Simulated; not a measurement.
# CsH (Pm-3m): a run that goes wrong, beside a sound one

Two runs on CsH: the first has a flaw, the second is sound.

Everything below comes from runs of the program. Logs are shortened: lines on timing, memory, paths and dates and some standing lists are left out, and cuts for length are marked.

**1. The structure**

The structure is cubic, space group Pm-3m (No. 221). The conventional cell has a = 3.818 Å, b = 3.818 Å, c = 3.818 Å, α = 90.00°, β = 90.00°, γ = 90.00°. Around Cs (site symmetry m-3m) lie 8 H at 3.31 Å. H (site symmetry m-3m) is surrounded by 8 Cs at 3.31 Å.

The cell comes from a database or a generator and needn't be the stable form of this composition.

**2. A run with an altered input**

The input, input.yaml:

```yaml
crystal:
  lattice:
    - [3.81840854, 0.0, 0.0]
    - [0.0, 3.81840854, 0.0]
    - [0.0, 0.0, 3.81840854]
  atoms:
    - { symbol: Cs, position: [0.0, 0.0, 0.0] }
    - { symbol: H, position: [0.5, 0.5, 0.5] }
hamiltonian:
  xc: pbesol
  pseudopotentials: { kind: paw }
kpoints:
  mp_grid: { grid: [0, 7, 7] }
scf:
  occupations: { method: fermi_dirac, width: 0.05 }
  max_iter: 50
output:
  forces: true
  stress: true
  eigenvalues: true
relax:
  f_tol: 0.01
  max_steps: 40
  cell: { stress_tol: 0.05 }
```

Potentials or basis: built-in PAW.

Command:

```console
$ dft run input.yaml --threads 2 --pin off --max-ram 5632MiB --backend cpu --events-out ev --progress --plain --runs-dir out
```

Output:

```text
Error: invalid value for `kpoints.mp_grid.grid`: each dimension must be in 1..=255
```

It took 0.18 s on 2 threads of Intel Xeon Platinum 8259CL at 2.50GHz (Skylake/Cascade Lake), shared host; peak memory 0.097 GiB.

The program refused the input. The input was made wrong on purpose: a mesh with a zero or a mesh and a spacing (kpoints.mp_grid.grid = [0, 7, 7]).

**3. Relaxation of cell and atoms, PBEsol**

Changes to input.yaml since step 2:

```diff
@@ -12,6 +12,5 @@
 kpoints:
-  mp_grid: { grid: [0, 7, 7] }
+  mp_grid: { grid: [7, 7, 7] }
 scf:
   occupations: { method: fermi_dirac, width: 0.05 }
-  max_iter: 50
 output:
@@ -20,2 +19,6 @@
   eigenvalues: true
+  write_density: true
+  write_potential: true
+  elf: true
+  volumetric_format: npy
 relax:
```

Potentials or basis: built-in PAW.

Command:

```console
$ dft run input.yaml --threads 2 --pin off --max-ram 5632MiB --backend cpu --events-out ev --progress --plain --runs-dir out
```

Run time: 3.1 s. Hardware: 2 threads of Intel Xeon Platinum 8259CL at 2.50GHz (Skylake/Cascade Lake), shared host; peak memory 0.36 GiB.

It converged, with:

```
Free energy                            : -5601.7694 eV
Relaxed volume                         : 25.84 Å³/atom
Relaxed cell                           : a = 3.725 Å, b = 3.725 Å, c = 3.725 Å, α = 90.00°, β = 90.00°, γ = 90.00°
Space group after relaxing (to 0.05 Å) : Pm-3m (No. 221)
Energy gained by relaxing              : 6.2 meV/atom
Ionic steps                            : 5
Pressure after relaxing                : 0.0 GPa
Band gap on the k mesh                 : 3.03 eV, indirect (least direct gap 3.04 eV)
```

The path:
| step | energy change (eV) | largest force (eV/Å) | volume (Å³) |
| --- | --- | --- | --- |
| 1 | 0.0000 | 0.0000 | 55.67 |
| 2 | -0.0090 | 0.0000 | 53.77 |
| 3 | -0.0129 | 0.0000 | 51.39 |
| 4 | -0.0129 | 0.0000 | 51.67 |
| 5 | -0.0124 | 0.0000 | 51.67 |

Final structure:
```
CELL_PARAMETERS angstrom
3.72464 0.00000 0.00000
0.00000 3.72464 0.00000
0.00000 0.00000 3.72464
ATOMIC_POSITIONS crystal
Cs 0.00000 0.00000 0.00000
H 0.50000 0.50000 0.50000
```

Levels at points of the mesh, in eV from the valence-band top:
```tsv
k point	band 3	band 4	band 5	band 6	band 7	band 8
(0.00, 0.00, 0.00)	-7.39	-7.39	-1.81	3.53	3.53	8.00
```

Caveat: odd divisions of the mesh miss points on the zone boundary, where band edges often lie, so the gap on the mesh can be too wide; the plane-wave basis is chosen anew once the cell has moved, so the energies of steps on either side of that aren't comparable; spin-orbit coupling is left out, which moves the levels of the heavy elements; the PAW data sets come from PBE, with cores solved anew for the run's functional, which leaves a small shift of forces and pressure. A k mesh can miss the band edges.
